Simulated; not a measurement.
LaSe:

```
La Se
1.0
     3.71358    0.00000    0.00000
     0.00000    3.71358    0.00000
     0.00000    0.00000    3.71358
La Se
1 1
Cartesian
  0.0000 0.0000 0.0000
  1.8568 1.8568 1.8568
```

The cell comes from a database or a generator and needn't be the stable form of this composition.

| Item | Value |
| --- | --- |
| Program | unnamed code |
| Task | single point |
| Functional | PBE |
| Potentials or basis | built-in PAW |
| Cutoff | 420 eV (not typed: the program's choice for these potentials) |
| k mesh | 7 × 7 × 7 |
| Occupations | fermi-dirac, width 0.05 eV |
| Spin | no spin polarisation |

On this cell: pressure -0.1 GPa; largest force zero by symmetry; band gap on the k mesh none (metal or under the smearing width).

The same run follows on a disturbed copy (atoms moved at random, drawn with an rms of 0.05 Å):

```xyz
2
Lattice="3.7136 0.0000 0.0000 0.0000 3.7136 0.0000 0.0000 0.0000 3.7136" Properties=species:S:1:pos:R:3 pbc="T T T"
La   -0.0045   -0.0116    0.0152
Se    1.8642    1.8192    1.8784
```

**Question.** What changes?

**Answer.** The energy (extrapolated to zero smearing) moves by +0.6 meV/atom; pressure 0.0 GPa; largest force 0.086 eV/Å; band gap on the k mesh none (metal or under the smearing width).

Forces on the atoms (eV/Å):
```
La   0.035 -0.076  0.019
Se  -0.035  0.076 -0.019
```

Of two timed runs behind this (PBE single point; inputs of 2 atoms), the shorter took 1.1 s of wall time and the longer 13 s, on 2 threads of Arm Neoverse V1. Launch command: `dft run input.yaml --threads 2 --pin off --max-ram 5120MiB --backend cpu --events-out ev --progress --plain --runs-dir out`. The hosts were shared, and the program was a development build.
